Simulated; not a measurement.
Will it converge? MgO

System: MgO, an experimental structure (space group Fm-3m); the cell holds 2 atoms. Source: COD entry 9006465; it may be a high-temperature, high-pressure or metastable form.

```
Mg O
1.0
     0.00000    2.14620    2.14620
     2.14620    0.00000    2.14620
     2.14620    2.14620    0.00000
Mg O
1 1
Direct
  0.00000 0.00000 0.00000
  0.50000 0.50000 0.50000
```

Numbers behind element symbols give the atom's place in this list.

Level of theory: DFT, PBE, PAW, plane waves, scalar-relativistic (development build ahead of 0.2.0).

- Plane-wave cutoff: 420 eV
- k-point mesh: 8×8×8 (Γ-centred)
- Occupations: Fermi–Dirac smearing, 0.05 eV
- Spin: off

The starting density is a sum of atomic densities corrected by a trained network, so it is already close to self-consistency.

Gaps of semilocal functionals run low against measured ones.

Default run: converged in 6 iterations, with a gap of 4.21 eV on the k-mesh. The search for lower states is off, and runs that name a mixer don't switch to direct minimisation.

(1) Change to direct minimisation (limit 150 iterations). Does it converge, and to what?

(2) Change to Fermi–Dirac width 0.003 eV, no switch to direct minimisation (limit 80 iterations). Does it converge, and to what?

(3) Change to linear mixing, β 0.5, no preconditioner (limit 80 iterations). Does it converge, and to what?

(4) What happens with cold smearing, width 0.15 eV (limit 80 iterations)?

(5) Rank these settings by the iterations they needed, fewest first.
A. direct minimisation
B. linear mixing, β 0.2, no preconditioner
C. 2 bands beyond the filled ones
D. linear mixing, β 0.5, no preconditioner

Results:

(1) Converged in 4 iterations: the same free energy.

(2) Converged in 6 iterations: free energy unchanged, zero-width estimate unchanged.

(3) Converged in 7 iterations: the same free energy.

(4) Converged in 5 iterations: free energy unchanged, zero-width estimate unchanged.

(5) A (4), C (6), D (7), B (10).

Time and hardware: 7 timed runs behind this (inputs of 2 atoms) took 0.34 to 0.58 s of wall time each (median 0.38 s), on 2 threads of Arm Neoverse V2. Launch command: `dft run input.yaml --threads 2 --pin off --max-ram 5120MiB --backend cpu --events-out ev --progress --plain --runs-dir out`. The hosts were shared, so the times are rough.
